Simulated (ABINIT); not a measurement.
# InPd (Pm-3m) in ABINIT: settings compared

One crystal, InPd, is run at these levels: PBEsol, PBE; tasks: positron lifetime, optical spectrum.

Program: ABINIT 10.8.3 (patched build). These are calculated values, not measurements. Logs are shortened: lines on timing, memory, paths and dates and some standing lists are left out, and cuts for length are marked. The log counts tension as positive stress, the text compression.

## (1) The structure

It takes space group Pm-3m (No. 221, cubic). Conventional cell: a = 3.272 Å, b = 3.272 Å, c = 3.272 Å, α = 90.00°, β = 90.00°, γ = 90.00°. In (site symmetry m-3m) is surrounded by 8 Pd at 2.83 Å. Around Pd (site symmetry m-3m) lie 8 In at 2.83 Å.

The cell comes from a database or a generator and needn't be the stable form of this composition.

## (2) Positron lifetime, PBEsol (cell relaxed at zero pressure by an earlier run)

The input, run.abi:

```
# Datasets
ndtset 2

# Pseudopotentials
pp_dirpath "./"
pseudos "In.GGA_PBE-JTH.xml, Pd.GGA_PBE-JTH.xml"

# Structure
acell 6.1401440256 6.1401440256 6.1401440256
rprim
     1.0000000000     0.0000000000     0.0000000000
     0.0000000000     1.0000000000     0.0000000000
     0.0000000000     0.0000000000     1.0000000000
ntypat 2
znucl 49 46
natom 2
typat 1 2
chkprim 0
chksymtnons 0
tolsym 1.0e-6
xred
            0.0            0.0            0.0
            1/2            1/2            1/2

# Plane-wave basis
ecut 22.0
pawecutdg 44.0
ecutsm 0.5

# Exchange and correlation
ixc -116133

# SCF cycle
nstep 80

# Output
iomode 3
prteig 0
prtebands 0
prtwf 0

# Dataset 1: electrons
kptopt1 1
ngkpt1 6 6 6
nshiftk1 1
shiftk1 0.0 0.0 0.0
nband1 20
occopt1 3
tsmear1 0.1 eV
tolvrs1 1.0e-10
prtden1 1

# Dataset 2: positron in the electrons' density
positron2 1
ixcpositron2 11
getden2 1
kptopt2 0
nkpt2 1
kpt2 0.0 0.0 0.0
nband2 1
occopt2 2
occ2 1.0
posocc2 1.0
toldfe2 1.0e-7
nline2 10
nnsclo2 2
optforces2 0
optstress2 0
prtden2 0
```

Potentials or basis: JTH PAW PBE v2.0.

Started as:

```
$ abinit run.abi > log 2>&1
```

run.abo:

```text
.Version 10.8.3 of ABINIT
 DATASET    1 : space group Pm -3 m (#221); Bravais cP (primitive cubic)
================================================================================
 Values of the parameters that define the memory need for DATASET  1.
     intxc =       0    ionmov =       0      iscf =      17    lmnmax =      18
     lnmax =       6     mgfft =      27  mpssoang =       3    mqgrid =    3001
     natom =       2  nloc_mem =       2    nspden =       1   nspinor =       1
    nsppol =       1      nsym =      48    n1xccc =       1    ntypat =       2
    occopt =       3   xclevel =       2
       mpw =        1155          nfft =       19683          nkpt =          20
 PAW method is used; the additional fine FFT grid is defined by:
   mgfftf=        40    nfftf =     64000
================================================================================
================================================================================

 DATASET    2 : space group Pm -3 m (#221); Bravais cP (primitive cubic)
================================================================================
 Values of the parameters that define the memory need for DATASET  2.
     intxc =       0    ionmov =       0      iscf =      17    lmnmax =      18
     lnmax =       6     mgfft =      27  mpssoang =       3    mqgrid =    3001
     natom =       2  nloc_mem =       2    nspden =       1   nspinor =       1
    nsppol =       1      nsym =      48    n1xccc =       1    ntypat =       2
    occopt =       2   xclevel =       2
       mpw =         595          nfft =       19683          nkpt =           1
 PAW method is used; the additional fine FFT grid is defined by:
   mgfftf=        40    nfftf =     64000
================================================================================
================================================================================

--------------------------------------------------------------------------------
------------- Echo of variables that govern the present computation ------------
--------------------------------------------------------------------------------
 -outvars: echo values of preprocessed input variables --------
            acell      6.1401440256E+00  6.1401440256E+00  6.1401440256E+00 Bohr
              amu      1.14820000E+02  1.06420000E+02
          chkprim           0
      chksymtnons           0
             ecut      2.20000000E+01 Hartree
           ecutsm      5.00000000E-01 Hartree
           getden1          0
           getden2          1
              ixc     -116133
      ixcpositron1          1
      ixcpositron2         11
           jdtset        1    2
           kptopt1          1
           kptopt2          0
         kptrlatt        6    0    0      0    6    0      0    0    6
          kptrlen1     3.68408642E+01
          kptrlen2     3.00000000E+01
            natom           2
            nband1         20
            nband2          1
           ndtset           2
            ngfft          27      27      27
          ngfftdg          40      40      40
             nkpt1         20
             nkpt2          1
            nline1          4
            nline2         10
           nnsclo1          0
           nnsclo2          2
            nstep          80
             nsym          48
           ntypat           2
           occopt1          3
           occopt2          2
        optforces1          2
        optforces2          0
        optstress1          1
        optstress2          0
        pawecutdg      4.40000000E+01 Hartree
         positron1          0
         positron2          1
           prtden1          1
           prtden2          0
        prtebands           0
           prteig           0
            prtwf           0
           shiftk1     0.00000000E+00  0.00000000E+00  0.00000000E+00
           shiftk2     5.00000000E-01  5.00000000E-01  5.00000000E-01
          spgroup         221
           toldfe1     0.00000000E+00 Hartree
           toldfe2     1.00000000E-07 Hartree
           tolsym      1.00000000E-06
           tolvrs1     1.00000000E-10
           tolvrs2     0.00000000E+00
           tsmear1     3.67493222E-03 Hartree
           tsmear2     1.00000000E-02 Hartree
            typat      1  2
           useylm           1
           xangst      0.0000000000E+00  0.0000000000E+00  0.0000000000E+00
                       1.6246121439E+00  1.6246121439E+00  1.6246121439E+00
            xcart      0.0000000000E+00  0.0000000000E+00  0.0000000000E+00
                       3.0700720128E+00  3.0700720128E+00  3.0700720128E+00
             xred      0.0000000000E+00  0.0000000000E+00  0.0000000000E+00
                       5.0000000000E-01  5.0000000000E-01  5.0000000000E-01
            znucl       49.00000   46.00000

[... 266 lines left out ...]

--------------------------------------------------------------------------------

================================================================================

--- !BeginCycle
iteration_state: {dtset: 2, }
solver: {iscf: 17, nstep: 80, nline: 10, wfoptalg: 10, }
tolerances: {toldfe: 1.00E-07, }
...

     iter   Etot(hartree)      deltaE(h)  residm     nres2
 ETOT  1  -186.81417279002    -1.868E+02 3.191E-01 4.956E-01
 ETOT  2  -187.23896863986    -4.248E-01 1.319E+01 3.936E-02
 ETOT  3  -187.38307941309    -1.441E-01 4.146E-02 2.597E-02
 ETOT  4  -187.38568744399    -2.608E-03 3.531E-03 8.398E-03
 ETOT  5  -187.38611578269    -4.283E-04 8.990E-04 2.881E-04
 ETOT  6  -187.38612709858    -1.132E-05 1.965E-05 3.963E-05
 ETOT  7  -187.38612713664    -3.806E-08 6.378E-08 2.868E-06
 ETOT  8  -187.38612714245    -5.808E-09 1.860E-12 4.356E-07

 At SCF step    8, etot is converged :
  for the second time, diff in etot=  5.808E-09 < toldfe=  1.000E-07

--- !ResultsGS
iteration_state: {dtset: 2, }
comment   : Summary of ground state results
lattice_vectors:
- [  6.1401440,   0.0000000,   0.0000000, ]
- [  0.0000000,   6.1401440,   0.0000000, ]
- [  0.0000000,   0.0000000,   6.1401440, ]
lattice_lengths: [   6.14014,    6.14014,    6.14014, ]
lattice_angles: [ 90.000,  90.000,  90.000, ] # degrees, (23, 13, 12)
lattice_volume:   2.3149183E+02
convergence: {deltae: -5.808E-09, res2:  4.356E-07, residm:  1.860E-12, diffor:  0.000E+00, }
etotal    :  -1.87386127E+02
entropy   :   0.00000000E+00
fermie    :  -5.11837639E-01
cartesian_stress_tensor: null
pressure_GPa: null
xred      :
- [  0.0000E+00,   0.0000E+00,   0.0000E+00, In]
- [  5.0000E-01,   5.0000E-01,   5.0000E-01, Pd]
cartesian_forces: null
force_length_stats: {min: null, max: null, mean: null, }
...

 Integrated electronic density in atomic spheres:
 ------------------------------------------------
 Atom  Sphere_radius  Integrated_density
    1        2.50645          0.15032142
    2        2.51165          0.24172737

--------------------------------------------------------------------------------
 Results for electron-positron annihilation:

 # Zero-positron density limit of Arponen and Pajanne fitted by Sterne & Kaiser
   Ref.: P.A. Sterne and J.H. Kaiser, Phys. Rev. B 43, 13892 (1991)
 # Enhancement factor of Sterne & Kaiser
   Ref.: P.A. Sterne and J.H. Kaiser, Phys. Rev. B 43, 13892 (1991)

 Positron lifetime                         (ps)   =  1.21391429E+02
 Positron lifetime with IPM for core elec. (ps)   =  1.21849682E+02
 Annihilation rate                         (ns-1) =  8.23781391E+00
 Annihilation rate with IPM for core elec. (ns-1) =  8.20683307E+00

 Annihilation rate core/valence decomposition:
   Core    contribution to ann.rate          (ns-1) =  2.01146228E-01
   Valence contribution to ann.rate          (ns-1) =  8.03666768E+00
   Core    contribution to ann.rate with IPM (ns-1) =  1.19858594E-01
   Valence contribution to ann.rate with IPM (ns-1) =  8.08697448E+00

 Annihilation rate PAW decomposition:
   Plane-wave contribution to ann.rate          (ns-1) =  8.92531290E+00
   Plane-wave valence contribution to ann.rate  (ns-1) =  8.35117454E+00
   On-site core contribution to ann.rate        (ns-1) = -3.72992132E-01
   On-site valence contribution to ann.rate     (ns-1) = -3.14506856E-01
   Plane-wave contribution to ann.rate with IPM (ns-1) =  8.72519440E+00
   Plane-wave core contrb. to ann.rate with IPM (ns-1) =  2.89090811E-01

      (*) IPM=Independent particle Model

================================================================================

 ----iterations are completed or convergence reached----

 Mean square residual over all n,k,spin=   18.604E-13; max=  18.604E-13
 reduced coordinates (array xred) for    2 atoms
       0.000000000000      0.000000000000      0.000000000000
       0.500000000000      0.500000000000      0.500000000000
 rms dE/dt=  0.0000E+00; max dE/dt=  0.0000E+00; dE/dt below (all hartree)
    1       0.000000000000      0.000000000000      0.000000000000
    2       0.000000000000      0.000000000000      0.000000000000

 cartesian coordinates (angstrom) at end:
    1      0.00000000000000     0.00000000000000     0.00000000000000
    2      1.62461214390271     1.62461214390271     1.62461214390271
 length scales=  6.140144025600  6.140144025600  6.140144025600 bohr
              =  3.249224287805  3.249224287805  3.249224287805 angstroms
 Fermi (or HOMO) energy (hartree) =  -0.51184   Average Vxc (hartree)=  -0.36316
 Eigenvalues (hartree) for nkpt=   1  k points:
 kpt#   1, nband=  1, wtk=  1.00000, kpt=  0.0000  0.0000  0.0000 (reduced coord)
  -0.51184

--- !EnergyTerms
iteration_state     : {dtset: 2, }
comment             : Components of total free energy in Hartree
kinetic             :  9.17190381591985E-02
local_psp           : -7.25390482649529E-01
PAW spherical_terms : -2.65780048677060E-02
positronic          : -6.60249449358056E-01
electronic          : -1.86874289498966E+02
electron_positron_interaction:  1.48107305579352E-01
total_energy        : -1.87386431642745E+02
total_energy_eV     : -5.09904456868685E+03
...

--- !EnergyTermsDC
iteration_state     : {dtset: 2, }
comment             : '"Double-counting" decomposition of free energy'
band_energy         : -5.11837639053427E-01
PAW spherical_terms :  0.00000000000000E+00
electron_positron_dc: -1.48107310010407E-01
positronic          : -6.59944949063835E-01
electronic          : -1.86874289498966E+02
electron_positron_interaction:  1.48107305579352E-01
total_energy_dc     : -1.87386127142451E+02
total_energy_dc_eV  : -5.09903628281174E+03
...

== END DATASET(S) ==============================================================
================================================================================

 -outvars: echo values of variables after computation  --------
            acell      6.1401440256E+00  6.1401440256E+00  6.1401440256E+00 Bohr
           etotal1    -1.8687428950E+02
           etotal2    -1.8738612714E+02
            fcart1    -0.0000000000E+00 -0.0000000000E+00 -0.0000000000E+00
                      -0.0000000000E+00 -0.0000000000E+00 -0.0000000000E+00
            fcart2     9.9999999999E+99  9.9999999999E+99  9.9999999999E+99
                       9.9999999999E+99  9.9999999999E+99  9.9999999999E+99
           strten1    -1.3593000592E-06 -1.3593000592E-06 -1.3593000592E-06
                       0.0000000000E+00  0.0000000000E+00  0.0000000000E+00
           strten2     9.9999999999E+99  9.9999999999E+99  9.9999999999E+99
                       9.9999999999E+99  9.9999999999E+99  9.9999999999E+99
           xangst      0.0000000000E+00  0.0000000000E+00  0.0000000000E+00
                       1.6246121439E+00  1.6246121439E+00  1.6246121439E+00
             xred      0.0000000000E+00  0.0000000000E+00  0.0000000000E+00
                       5.0000000000E-01  5.0000000000E-01  5.0000000000E-01
 Calculation completed.
```

It took 32 s on 1 thread of Arm Neoverse V1, shared host; peak memory 0.1 GiB.

What came out:

```
Free energy                                               : -5085.1085 eV
Pressure                                                  : 0.0 GPa
Band gap on the k mesh                                    : none (metal or under the smearing width)
Positron lifetime, core in the independent-particle model : 122 ps
Positron lifetime                                         : 121 ps
```

Caveat: the PAW basis is incomplete for the positron; the PAW data sets were made with another functional, which shifts forces and pressure a little.

## (3) Optical spectrum, PBEsol

The input, run.abi:

```
ndtset 3

pp_dirpath "./"
pseudos "In.upf, Pd.upf"

acell 6.1829661455 6.1829661455 6.1829661455
rprim
     1.0000000000     0.0000000000     0.0000000000
     0.0000000000     1.0000000000     0.0000000000
     0.0000000000     0.0000000000     1.0000000000
ntypat 2
znucl 49 46
natom 2
typat 1 2
xred
            0.0            0.0            0.0
            1/2            1/2            1/2

ecut 37.0

ngkpt 12 12 12
nshiftk 1
shiftk 0.5 0.5 0.5
istwfk *1

ixc -116133

occopt 3
tsmear 0.2 eV

nstep 80

iomode 3
prteig 0
prtebands 0

nband1 20
tolvrs1 1.0e-12
prtden1 1
prtwf1 0
kptopt1 1

iscf2 -3
getden2 1
nband2 26
nbdbuf2 4
tolwfr2 1.0e-12
nstep2 120
prtden2 0
kptopt2 1

optdriver3 8
wfk_task3 "wfk_optics_fullbz"
getwfk3 2
nband3 22
kptopt3 1
prtevk3 1
inclvkb3 2
```

The input, optic.abi:

```
&FILES
 ddkfile_1 = 'runo_DS3_1_EVK.nc',
 ddkfile_2 = 'runo_DS3_2_EVK.nc',
 ddkfile_3 = 'runo_DS3_3_EVK.nc',
 wfkfile = 'runo_DS3_WFK.nc'
/
&PARAMETERS
 broadening = 0.001837,
 domega = 0.002,
 maxomega = 0.8,
 scissor = 0.000000,
 tolerance = 0.002
/
&COMPUTATIONS
 num_lin_comp = 1,
 lin_comp = 11,
 num_nonlin_comp = 0
/
```

Potentials or basis: PseudoDojo NC SR PBEsol v0.4.1 standard.

Started as:

```
$ abinit run.abi > log 2>&1
$ optic optic.abi > optic.log 2>&1
```

run.abo:

```text
.Version 10.8.3 of ABINIT
 DATASET    1 : space group Pm -3 m (#221); Bravais cP (primitive cubic)
================================================================================
 Values of the parameters that define the memory need for DATASET  1.
     intxc =       0    ionmov =       0      iscf =       7    lmnmax =       6
     lnmax =       6     mgfft =      36  mpssoang =       3    mqgrid =    3001
     natom =       2  nloc_mem =       1    nspden =       1   nspinor =       1
    nsppol =       1      nsym =      48    n1xccc =    2501    ntypat =       2
    occopt =       3   xclevel =       2
       mpw =        2556          nfft =       46656          nkpt =          56
================================================================================
================================================================================
[... 13 lines left out ...]
 DATASET    3 : space group Pm -3 m (#221); Bravais cP (primitive cubic)
================================================================================
 Values of the parameters that define the memory need for DATASET  3.
     intxc =       0    ionmov =       0      iscf =       7    lmnmax =       6
     lnmax =       6     mgfft =      36  mpssoang =       3    mqgrid =    3001
     natom =       2  nloc_mem =       1    nspden =       1   nspinor =       1
    nsppol =       1      nsym =      48    n1xccc =    2501    ntypat =       2
    occopt =       3   xclevel =       2
       mpw =        2556          nfft =       46656          nkpt =          56
================================================================================
================================================================================

--------------------------------------------------------------------------------
------------- Echo of variables that govern the present computation ------------
[... 386 lines left out ...]

 Computation of velocity matrix elements (DDK)

 Parameters extracted from the Abinit header:
    ecut:     37.0
    nkpt:    1728
    mband:   26
    nsppol:  1
    nspinor: 1
    useylm:  0
    inclvkb: 2
    bmin: 1, bmax: 26
    Computing diagonal and off-diagonal matrix elements
    Between band index bmin: 1, bmax: 26

== END DATASET(S) ==============================================================
================================================================================

 -outvars: echo values of variables after computation  --------
            acell      6.1829661455E+00  6.1829661455E+00  6.1829661455E+00 Bohr
           etotal1    -2.0119926667E+02
           etotal2    -2.0119926667E+02
           etotal3     0.0000000000E+00
            fcart1    -0.0000000000E+00 -0.0000000000E+00 -0.0000000000E+00
                      -0.0000000000E+00 -0.0000000000E+00 -0.0000000000E+00
            fcart3     0.0000000000E+00  0.0000000000E+00  0.0000000000E+00
                       0.0000000000E+00  0.0000000000E+00  0.0000000000E+00
           strten1     9.4350392671E-05  9.4350392671E-05  9.4350392671E-05
                       0.0000000000E+00  0.0000000000E+00  0.0000000000E+00
           strten3     0.0000000000E+00  0.0000000000E+00  0.0000000000E+00
                       0.0000000000E+00  0.0000000000E+00  0.0000000000E+00
           xangst      0.0000000000E+00  0.0000000000E+00  0.0000000000E+00
                       1.6359423889E+00  1.6359423889E+00  1.6359423889E+00
             xred      0.0000000000E+00  0.0000000000E+00  0.0000000000E+00
                       5.0000000000E-01  5.0000000000E-01  5.0000000000E-01
 Calculation completed.
```

It took 3.4 min on 1 thread of Intel Xeon 6975P-C (Granite Rapids), shared host; peak memory 2 GiB.

What came out:

```
Free energy : -5474.9110 eV
Pressure    : -2.8 GPa
```

Dielectric function (mean over the directions given):
```
energy (eV)  real part  imaginary part
       0.33      13.10            0.13
       0.98      14.66           14.86
       1.63      11.16            1.75
       2.29      12.26            5.55
       2.94       3.99           11.43
       3.70       7.88            5.45
       4.35       3.61            9.08
       5.01       1.30            9.20
       5.66      -1.58            9.34
       6.31       0.26            6.20
       7.08      -1.40            4.49
       7.73      -3.11            3.98
       8.38      -1.57            3.15
       9.03      -0.70            1.98
       9.69      -0.66            1.68
      10.45       0.21            1.23
      11.10       0.08            1.51
      11.76      -0.10            1.75
      12.41       0.03            1.38
      13.06       0.62            1.51
      13.82       0.59            1.41
      14.48       0.44            1.63
      15.13       0.19            1.39
      15.78       0.23            1.24
      16.44       0.02            1.35
      17.20       0.46            1.06
      17.85       0.41            0.85
      18.50       0.63            1.18
      19.16       0.85            0.83
      19.92       0.48            1.06
```

Caveat: the intraband (Drude) term is left out; spectra need much finer meshes, so this one isn't converged; independent-particle spectra lack excitons.

[end of part 1 of 2]
